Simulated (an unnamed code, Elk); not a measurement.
## Deep levels in Cd

```
CELL_PARAMETERS angstrom
2.97887 0.00000 0.00000
-1.48944 2.57978 0.00000
0.00000 0.00000 5.61765
ATOMIC_POSITIONS crystal
Cd 0.33333 0.66667 0.25000
Cd 0.66667 0.33333 0.75000
```

Atoms are numbered in the order listed.

The cell is COD entry 9008490, as deposited and not checked against the literature; nothing was relaxed.

These are results of DFT, PBE, all-electron APW+lo, Dirac cores, scalar-relativistic bands in Elk 11.2.3 with local patches, not measurements.

The runs use a Γ-centred 13×13×6 k mesh, Fermi–Dirac smearing of 0.0816 eV, R·Kmax = 8 on the mean sphere radius, lmax = 10, no spin polarisation; the unnamed code's LAPW agrees with Elk's plain run of this crystal in finding no gap (where the two part, Elk's levels and gaps are left out).

Levels are Kohn–Sham eigenvalues in eV below the Fermi level. Cores are solved by the Dirac equation on point nuclei, without Breit or QED terms; the bands are scalar-relativistic. These are initial-state values: measured binding energies are usually larger (except deep s levels of the heaviest atoms), while splittings and shifts carry over better.

Cd1 (sphere radius 2.60 bohr, 46.66 e inside): 1s 26507.3, 2s 3932.1, 2p1/2 3660.3, 2p3/2 3467.8, 3s 730.72, 3p1/2 621.82, 3p3/2 587.45, 3d3/2 394.80, 3d5/2 387.82, 4s 103.10

What are the spin–orbit splittings of the core shells of Cd1?

2p 192.5 eV, 3p 34.4 eV, 3d 7.0 eV.

Shifts from these values (positive: deeper below the Fermi level) under changes of the run:

```json
{"change": "volume scaled by 0.9405", "Cd1 1s (eV)": "+0.10", "Cd1 4s (eV)": "+0.12"}
{"change": "functional AM05", "Cd1 1s (eV)": "-30.25", "Cd1 4s (eV)": "-0.27"}
{"change": "volume scaled by 1.06", "Cd1 1s (eV)": "-0.10", "Cd1 4s (eV)": "-0.12"}
{"change": "volume scaled by 0.97", "Cd1 1s (eV)": "+0.05", "Cd1 4s (eV)": "+0.06"}
{"change": "volume scaled by 1.03", "Cd1 1s (eV)": "-0.05", "Cd1 4s (eV)": "-0.06"}
{"change": "functional LDA", "Cd1 1s (eV)": "-32.54", "Cd1 4s (eV)": "-0.34"}
{"change": "volume scaled by 0.94", "Cd1 1s (eV)": "+0.10", "Cd1 4s (eV)": "+0.12"}
{"change": "volume scaled by 0.98", "Cd1 1s (eV)": "+0.03", "Cd1 4s (eV)": "+0.04"}
{"change": "volume scaled by 1.01", "Cd1 1s (eV)": "-0.02", "Cd1 4s (eV)": "-0.02"}
{"change": "volume scaled by 1.04", "Cd1 1s (eV)": "-0.07", "Cd1 4s (eV)": "-0.08"}
{"change": "volume scaled by 0.96", "Cd1 1s (eV)": "+0.07", "Cd1 4s (eV)": "+0.08"}
{"change": "volume scaled by 0.99", "Cd1 1s (eV)": "+0.02", "Cd1 4s (eV)": "+0.02"}
{"change": "volume scaled by 1.02", "Cd1 1s (eV)": "-0.03", "Cd1 4s (eV)": "-0.04"}
```

Wall times with 2 atoms in the input: unnamed code, 33 s, on one thread. The unnamed code was a development build.
